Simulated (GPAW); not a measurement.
# HgTe (Coloradoite) (F-43m) in GPAW: notebook, part 3 of 3

GPAW 26.7.0.

## (5) Equation of state, PBEsol+D3(BJ)

run.py reads:

```python
from ase.calculators.mixing import SumCalculator
from ase.eos import EquationOfState
from ase.io import Trajectory, read
from ase.units import GPa
from dftd3.ase import DFTD3
from gpaw import GPAW, PW, setup_paths

setup_paths.insert(0, '.')

atoms = read('POSCAR')

traj = Trajectory('eos.traj', 'w')
volumes, energies = [], []
for x in [0.94, 0.96, 0.98, 1.0, 1.02, 1.04, 1.06]:
    a = atoms.copy()
    a.set_cell(atoms.cell * x**(1 / 3), scale_atoms=True)
    calc = GPAW(mode=PW(600),
                xc='PBEsol',
                kpts={'size': (6, 6, 6), 'gamma': True},
                occupations={'name': 'fermi-dirac', 'width': 0.05},
                nbands=18,
                convergence={'density': 1e-05, 'energy': 1e-05},
                maxiter=150,
                txt=f'eos-{x:.2f}.txt')
    a.calc = SumCalculator([calc, DFTD3(method='pbesol', damping='d3bj')])
    energies.append(a.get_potential_energy())
    volumes.append(a.get_volume())
    p = -a.get_stress()[:3].mean() / GPa
    calc.write(f'eos-{x:.2f}.gpw')
    traj.write(a)
    print(f'{x:.2f} {volumes[-1]:10.4f} A^3 {energies[-1]:14.6f} eV {p:9.3f} GPa', flush=True)

v0, e0, B = EquationOfState(volumes, energies, eos='birchmurnaghan').fit()
print(f'V0 = {v0:.4f} A^3, E0 = {e0:.6f} eV, B0 = {B / GPa:.2f} GPa')
```

POSCAR reads:

```
HgTe
1.0
    0.0000000000      3.2145000000      3.2145000000
    3.2145000000      0.0000000000      3.2145000000
    3.2145000000      3.2145000000      0.0000000000
Hg Te
1 1
Direct
    0.0000000000      0.0000000000      0.0000000000
    0.7500000000      0.7500000000      0.7500000000
```

Potentials or basis: PAW data sets generated in the run's folder for this functional, pw.

Started as:

```bash
gpaw-setup -f PBEsol Hg Te
OMP_NUM_THREADS=1 python run.py
```

Log:

```text
__  _  _
 | _ |_)|_||  |
 |__||  | ||/\| - 26.7.0

Input parameters:
  mode=PW(ecut=600.0),
  convergence={'density': 1e-05, 'energy': 1e-05},
  kpts=MonkhorstPack(size=(6, 6, 6), gamma=True),
  maxiter=150,
  nbands=18,
  occupations=Occupations(name='fermi-dirac', width=0.05),
  xc=XC(name='PBEsol')

Diagonalizing LCAO Hamiltonian
Converting LCAO to pw mode

                     Te

       Hg

Atoms  # Å, Bohr magnetons
|   | symbol |        x |        y |        z |    initial magnetic moments |
|---|--------|----------|----------|----------|-----------------------------|
| 0 |     Hg | 0.000000 | 0.000000 | 0.000000 | ( 0.0000,  0.0000,  0.0000) |
| 1 |     Te | 4.723319 | 4.723319 | 4.723319 | ( 0.0000,  0.0000,  0.0000) |

Unit cell  # Å
| periodic |        x |        y |        z |  lengths |    angles |
|----------|----------|----------|----------|----------|-----------|
|      yes | 0.000000 | 3.148880 | 3.148880 | 4.453188 | 60.000000 |
|      yes | 3.148880 | 0.000000 | 3.148880 | 4.453188 | 60.000000 |
|      yes | 3.148880 | 3.148880 | 0.000000 | 4.453188 | 60.000000 |

Number of symmetries: 24
Symmetry operations  # r_c * U_cc + t_c -> r_c
|    | kind |            matrix            |
|----|------|------------------------------|
|  0 |  E   |  1, 0, 0,  0, 1, 0,  0, 0, 1 |
|  1 |  σ   |  1, 0, 0,  0, 0, 1,  0, 1, 0 |
|  2 |  σ   |  1, 0,-1,  0, 1,-1,  0, 0,-1 |
|  3 |  C3  |  1, 0,-1,  0, 0,-1,  0, 1,-1 |
|  4 |  C3  |  1,-1, 0,  0,-1, 1,  0,-1, 0 |
|  5 |  σ   |  1,-1, 0,  0,-1, 0,  0,-1, 1 |
|  6 |  σ   |  0, 1, 0,  1, 0, 0,  0, 0, 1 |
|  7 |  C3  |  0, 1, 0,  0, 0, 1,  1, 0, 0 |
|  8 |  C2  |  0, 1,-1,  1, 0,-1,  0, 0,-1 |
|  9 |  S4  |  0, 1,-1,  0, 0,-1,  1, 0,-1 |
| 10 |  C3  |  0, 0, 1,  1, 0, 0,  0, 1, 0 |
| 11 |  σ   |  0, 0, 1,  0, 1, 0,  1, 0, 0 |
| 12 |  S4  |  0, 0,-1,  1, 0,-1,  0, 1,-1 |
| 13 |  C3  |  0, 0,-1,  0, 1,-1,  1, 0,-1 |
| 14 |  S4  |  0,-1, 1,  1,-1, 0,  0,-1, 0 |
| 15 |  C2  |  0,-1, 1,  0,-1, 0,  1,-1, 0 |
| 16 |  C3  |  0,-1, 0,  1,-1, 0,  0,-1, 1 |
| 17 |  S4  |  0,-1, 0,  0,-1, 1,  1,-1, 0 |
| 18 |  S4  | -1, 1, 0, -1, 0, 1, -1, 0, 0 |
| 19 |  C3  | -1, 1, 0, -1, 0, 0, -1, 0, 1 |
| 20 |  C3  | -1, 0, 1, -1, 1, 0, -1, 0, 0 |
| 21 |  S4  | -1, 0, 1, -1, 0, 0, -1, 1, 0 |
| 22 |  σ   | -1, 0, 0, -1, 1, 0, -1, 0, 1 |
| 23 |  C2  | -1, 0, 0, -1, 0, 1, -1, 1, 0 |

BZ-sampling:
  Number of BZ points: 216
  Number of IBZ points: 16

  Monkhorst-Pack size: [6, 6, 6]
  Monkhorst-Pack shift: [0.08333333333333333, 0.08333333333333333, 0.08333333333333333]

K-points  # in reciprocal-cell coordinates
|     |                                coordinates |     weight |
|-----|--------------------------------------------|------------|
|   0 | (  0.00000000,   0.00000000,   0.00000000) | 0.00462963 |
|   1 | (  0.16666667,   0.16666667,   0.00000000) | 0.02777778 |
|   2 | (  0.16666667,   0.16666667,   0.16666667) | 0.03703704 |
|   3 | (  0.33333333,   0.16666667,   0.16666667) | 0.05555556 |
|   4 | (  0.33333333,   0.33333333,  -0.33333333) | 0.05555556 |
|   5 | (  0.33333333,   0.33333333,   0.00000000) | 0.02777778 |
|   6 | (  0.33333333,   0.33333333,   0.16666667) | 0.11111111 |
|   7 | (  0.33333333,   0.33333333,   0.33333333) | 0.03703704 |
|   8 | (  0.50000000,   0.33333333,  -0.33333333) | 0.11111111 |
|   9 | (  0.50000000,   0.33333333,  -0.16666667) | 0.05555556 |
| ... |                                            |            |
|  15 | (  0.50000000,   0.50000000,   0.50000000) | 0.01851852 |

Plane wave coefficients: 2100
Cutoff: 600.0 eV

Spin-components: 1 (collinear spins)
Bands:           18
Projectors:      11
Spin-degeneracy: 2
Datatype:        complex128

Parallelization:
  kpt:    1
  domain: 1
  band:   1

Density:
  Valence electrons: 24.0
  Components: 1
  Grid points: [27 27 27]
  Charge: 0.0  # |e|

Potential:
  Grid points: [27 27 27]

species:
  Hg:
    name:    Mercury
    Z:       80.0
    valence: 18
    core:    62
    charge:  0.0  # [|e|]
    compensation charges:
      type: gauss
      rc: 0.41  # [Å]
      lmax: 2
    cutoffs:
      filter: 2.17  # [Å]
      core: 2.06  # [Å]
    projectors
    | kind |    occ | energy [eV] | rcut [Å] |
    |------|--------|-------------|----------|
    |   6s |  2.000 |      -6.832 |    1.307 |
    |   5p |  6.000 |     -66.590 |    1.291 |
    |   6p |  0.000 |      -1.002 |    1.291 |
    |   5d | 10.000 |      -9.910 |    1.302 |
    |    s |        |      20.379 |    1.307 |
    |    d |        |      17.301 |    1.302 |

    Using partial waves for Hg as LCAO basis

  Te:
    name:    Tellurium
    Z:       52.0
    valence: 6
    core:    46
    charge:  0.0  # [|e|]
    compensation charges:
      type: gauss
      rc: 0.36  # [Å]
      lmax: 2
    cutoffs:
      filter: 2.09  # [Å]
      core: 3.17  # [Å]
    projectors
    | kind |    occ | energy [eV] | rcut [Å] |
    |------|--------|-------------|----------|
    |   5s |  2.000 |     -15.132 |    1.180 |
    |   5p |  4.000 |      -5.970 |    1.196 |
    |    s |        |      12.080 |    1.180 |
    |    p |        |      21.241 |    1.196 |
    |    d |        |       0.000 |    1.238 |

    Using partial waves for Te as LCAO basis

Reference energy: -717722.197136  # eV

eigensolver:
  PPCG
  Converge bands: occupied
  niter=2

density mixing:
  MSR1-Mixer
  Pratt-step length: 0.05
  Maximum mixing coefficient: 0.75
  Old densities: 10
  SVD Regularization: 0.005
  Good broyden scale: 1.0
  Trust region scale: 1.0
  Backstep threshold: 4.0
  History deletion threshold: 6.0
  Fourier metric: weight=20.0, sigma=0.015

occupation numbers:
  Fermi-Dirac:
    width: 0.0500  # eV

poisson solver:
  ecut: 4800.0  # eV

xc functional:
  name: PBEsol with 2 nearest neighbor stencil

convergence criteria:
- Maximum integral of absolute [dens]ity change: 1e-05 electrons / valence electron
- Maximum [total energy] change in last 3 cyles: 1e-05 eV / valence electron
- Maximum integral of absolute [eigenst]ate change: 4e-08 eV^2 / valence electron
maximum number of iterations: 150

SCF iterations
|iter     | |      energy | eigst |  dens |
|---------|-|-------------|-------|-------|
|iter:   1| |   -5.294824 | -0.03 |       |
|iter:   2| |   -5.249802 | -2.04 | -1.43 |
|iter:   3| |   -5.117460 | -1.98 | -1.47 |
|iter:   4| |   -5.126124 | -2.78 | -1.88 |
|iter:   5| |   -5.132075 | -3.05 | -2.20 |
|iter:   6| |   -5.132337 | -4.48 | -3.35 |
|iter:   7| |   -5.132379 | -5.01 | -3.72 |
|iter:   8| |   -5.132379c| -6.70 | -4.31 |
|iter:   9| |   -5.132380c| -7.20 | -4.97 |
|iter:  10| |   -5.132380c| -8.03c| -5.65c|

Converged in 10 steps
Energy contributions relative to reference atoms: (reference = -717722.197136)

Energy contributions:
  Kinetic:          35.299578
  Coulomb:         -29.230394
  Zero:             -2.060279
  External:          0.000000
  Xc:               -9.140828
  Entropy:          -0.000913
  Spinorbit:         0.000000
  ----------------------------
  Free energy:      -5.132836
  Extrapolated:     -5.132380

dipole moment: (-16.996958, -16.996958, -16.996958)  # |e|*Ang

Fermi level: 5.375
Eigenvalues  # (at kpt = [0.000, 0.000, 0.000])
| band index |      eig [eV] | occ [0-2] |
|------------|---------------|-----------|
|          0 |       -58.496 |     2.000 |
|        ... |               |           |
|          5 |        -2.602 |     2.000 |
|          6 |        -2.602 |     2.000 |
|          7 |        -1.994 |     2.000 |
|          8 |        -1.994 |     2.000 |
|          9 |         4.841 |     2.000 |
|         10 |         5.339 |     1.338 |
|         11 |         5.339 |     1.338 |
|         12 |         5.339 |     1.338 |
|         13 |         9.402 |     0.000 |
|         14 |         9.402 |     0.000 |
|         15 |         9.402 |     0.000 |
|         16 |        11.679 |     0.000 |
|         17 |        15.099 |     0.000 |

No gap
No difference between direct/indirect transitions

Stress tensor  # eV/Ang^3
|         x |         y |         z |
|-----------|-----------|-----------|
| -0.034009 | -0.000000 |  0.000000 |
| -0.000000 | -0.034009 |  0.000000 |
|  0.000000 |  0.000000 | -0.034009 |

# Writing to eos-0.94.gpw (mode='')
```

Results:

* Equilibrium volume: 33.26 Å³/atom
* Bulk modulus: 48 GPa
* Pressure derivative of the bulk modulus: 5.1

Energy against volume, from the lowest point:
| volume (Å³/atom) | energy (meV/atom) |
| --- | --- |
| 31.223 | 21.03 |
| 31.887 | 9.15 |
| 32.551 | 2.33 |
| 33.215 | 0.00 |
| 33.880 | 1.64 |
| 34.544 | 6.79 |
| 35.208 | 15.06 |

## (6) Equation of state, TPSS+D3(BJ)

run.py: that of step 5 with these lines changed.

```diff
@@ -5,7 +5,5 @@
 from dftd3.ase import DFTD3
-from gpaw import GPAW, PW, setup_paths
+from gpaw import GPAW, PW
 
-setup_paths.insert(0, '.')
-
-atoms = read('POSCAR')
+atoms = read('HgTe.xyz')
 
@@ -17,3 +15,3 @@
     calc = GPAW(mode=PW(600),
-                xc='PBEsol',
+                xc='MGGA_X_TPSS+MGGA_C_TPSS',
                 kpts={'size': (6, 6, 6), 'gamma': True},
@@ -22,5 +20,6 @@
                 convergence={'density': 1e-05, 'energy': 1e-05},
+                eigensolver='davidson',
                 maxiter=150,
                 txt=f'eos-{x:.2f}.txt')
-    a.calc = SumCalculator([calc, DFTD3(method='pbesol', damping='d3bj')])
+    a.calc = SumCalculator([calc, DFTD3(method='tpss', damping='d3bj')])
     energies.append(a.get_potential_energy())
```

HgTe.xyz reads:

```xyz
2
Lattice="0.0000000000 3.2145000000 3.2145000000 3.2145000000 0.0000000000 3.2145000000 3.2145000000 3.2145000000 0.0000000000" Properties=species:S:1:pos:R:3 pbc="T T T"
Hg     0.0000000000      0.0000000000      0.0000000000
Te     4.8217500000      4.8217500000      4.8217500000
```

Potentials or basis: GPAW PAW data sets (gpaw-data 1.2.1), pw.

Started as:

```bash
OMP_NUM_THREADS=1 python run.py
```

It converged, with:

- Equilibrium volume: 34.01 Å³/atom (rough: see the caveat)
- Bulk modulus: 44 GPa (rough)

Energy against volume, from the lowest point:
```
volume (Å³/atom)  energy (meV/atom)
          31.223              36.98
          31.887              20.50
          32.551               9.23
          33.215               2.57
          33.880               0.00
          34.544               1.03
          35.208               5.29
```

Caveat: the PAW data sets were made with another functional, which shifts forces and pressure a little. Spin-orbit coupling is left out, which matters for the levels of Hg, Te.

## (7) How close it comes

Step 5. Against the measured bulk modulus of HgTe, 43 GPa (a printed reference work, monograph), the calculated 48 GPa is off by +10.5 %. The fit is for a static lattice scaled at fixed shape and fixed fractional positions.
